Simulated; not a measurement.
# LiAl2H6ClO6: do the settings matter for the field gradients?

This input was run with an electronic-structure code:

```yaml
crystal:
  lattice:
    - [5.1598461232, 0.0, 0.0]
    - [-2.5799230616, 4.4685578223, 0.0]
    - [0.0, 0.0, 14.284583]
  atoms:
    - { symbol: Li, position: [0.0, 0.0, 0.0] }
    - { symbol: Li, position: [0.0, 0.0, 0.5] }
    - { symbol: Al, position: [0.3333333333, 0.6666666667, 0.0] }
    - { symbol: Al, position: [0.6666666667, 0.3333333333, 0.0] }
    - { symbol: Al, position: [0.6666666667, 0.3333333333, 0.5] }
    - { symbol: Al, position: [0.3333333333, 0.6666666667, 0.5] }
    - { symbol: H, position: [0.0, 0.688658, 0.36671] }
    - { symbol: H, position: [0.311342, 0.311342, 0.36671] }
    - { symbol: H, position: [0.688658, 0.0, 0.36671] }
    - { symbol: H, position: [0.0, 0.311342, 0.63329] }
    - { symbol: H, position: [0.688658, 0.688658, 0.63329] }
    - { symbol: H, position: [0.311342, 0.0, 0.63329] }
    - { symbol: H, position: [0.0, 0.311342, 0.86671] }
    - { symbol: H, position: [0.688658, 0.688658, 0.86671] }
    - { symbol: H, position: [0.311342, 0.0, 0.86671] }
    - { symbol: H, position: [0.0, 0.688658, 0.13329] }
    - { symbol: H, position: [0.311342, 0.311342, 0.13329] }
    - { symbol: H, position: [0.688658, 0.0, 0.13329] }
    - { symbol: Cl, position: [0.0, 0.0, 0.75] }
    - { symbol: Cl, position: [0.0, 0.0, 0.25] }
    - { symbol: O, position: [0.0, 0.632064, 0.43223] }
    - { symbol: O, position: [0.367936, 0.367936, 0.43223] }
    - { symbol: O, position: [0.632064, 0.0, 0.43223] }
    - { symbol: O, position: [0.0, 0.367936, 0.56777] }
    - { symbol: O, position: [0.632064, 0.632064, 0.56777] }
    - { symbol: O, position: [0.367936, 0.0, 0.56777] }
    - { symbol: O, position: [0.0, 0.367936, 0.93223] }
    - { symbol: O, position: [0.632064, 0.632064, 0.93223] }
    - { symbol: O, position: [0.367936, 0.0, 0.93223] }
    - { symbol: O, position: [0.0, 0.632064, 0.06777] }
    - { symbol: O, position: [0.367936, 0.367936, 0.06777] }
    - { symbol: O, position: [0.632064, 0.0, 0.06777] }
kpoints:
  mp_grid: { grid: [6, 6, 2] }
scf:
  occupations: { method: fermi_dirac, width: 0.02 }
  algorithm: direct_min
hamiltonian:
  xc: pbe
  pseudopotentials: { kind: paw }
output:
  forces: true
  stress: true
  populations: true
  efg:
    quadrupole_moments_barn: { Li: -0.0401, Al: 0.1466, H: 0.00285783, Cl: -0.08112, O: -0.02558 }
    contact_densities: true
basis:
  ecutwfc: "36.7 Ry"
accuracy: medium
```

```sh
dft run input.yaml --threads 1 --pin off --max-ram 2560MiB --backend cpu --events-out ev --progress --plain --runs-dir out
```

It converged. Of its output the block on the nuclei alone is shown, without the SCF iterations, energies, forces and stress (one atom of each set):

```
--- PAW observables at the nuclei: V_zz in 10²¹ V/m², potentials from the cell's mean, atoms counted from 1 ---
  atom   1  Li V_zz =    +0.099747   η = 0.0000   by run symmetry: allowed   C_q = -0.0967 MHz
            electrostatic potential = -165.978770 V   contact ρ = 94.460061 e/Å³
  atom   3  Al V_zz =    +0.256395   η = 0.0000   by run symmetry: allowed   C_q = +0.9089 MHz
            electrostatic potential = -1223.639650 V   contact ρ = 10077.837551 e/Å³
  atom   7  H  V_zz =    +3.725754   η = 0.0481   by run symmetry: allowed   C_q = +0.2575 MHz
            electrostatic potential = -35.099349 V   contact ρ = 2.903702 e/Å³
  atom  19  Cl V_zz =    +0.571599   η = 0.0000   by run symmetry: allowed   C_q = -1.1212 MHz
            electrostatic potential = -1772.908116 V   contact ρ = 24094.218669 e/Å³
  atom  21  O  V_zz =   +11.717956   η = 0.5331   by run symmetry: allowed   C_q = -7.2478 MHz
            electrostatic potential = -617.253842 V   contact ρ = 2153.693922 e/Å³
```

**Question.** Can these gradients be trusted, and how do they compare with a run on standard settings?

**Answer.** They agree with the standard run. Against the standard input the change is `scf.algorithm`: not typed → direct_min; `basis.ecutwfc`: not typed → 36.7 Ry; `accuracy`: not typed → medium. A site carries the number of its first atom; V_zz in 10²¹ V/m².

```
site  atom  V_zz standard  η standard  V_zz here  η here
  Li     1           0.10        0.00      0.100    0.00
  Al     3           0.26        0.00       0.26    0.00
   H     7           3.76        0.05       3.73    0.05
  Cl    19           0.57        0.00       0.57    0.00
   O    21          11.71        0.53      11.72    0.53
```

The largest change of V_zz is on H, from 3.76 to 3.73. In per cent, |V_zz| changes by -1 on H, -1 on Cl, 0 on O (all sites that start above 0.5). SCF iterations: 7 and 6.

On the reference run: The largest force is 0.3 eV/Å, so the atoms aren't at the calculated equilibrium and relaxing them would move these values. With these PAW files V_zz is typically within 2 to 3 % of all-electron values, but misses above 10 % occur on Li.

Time and hardware: of two timed runs behind this (inputs of 32 atoms), the shorter took 32 s of wall time and the longer 2 min, on one thread of Arm Neoverse V2. The hosts were shared with other jobs. The program was a development build.
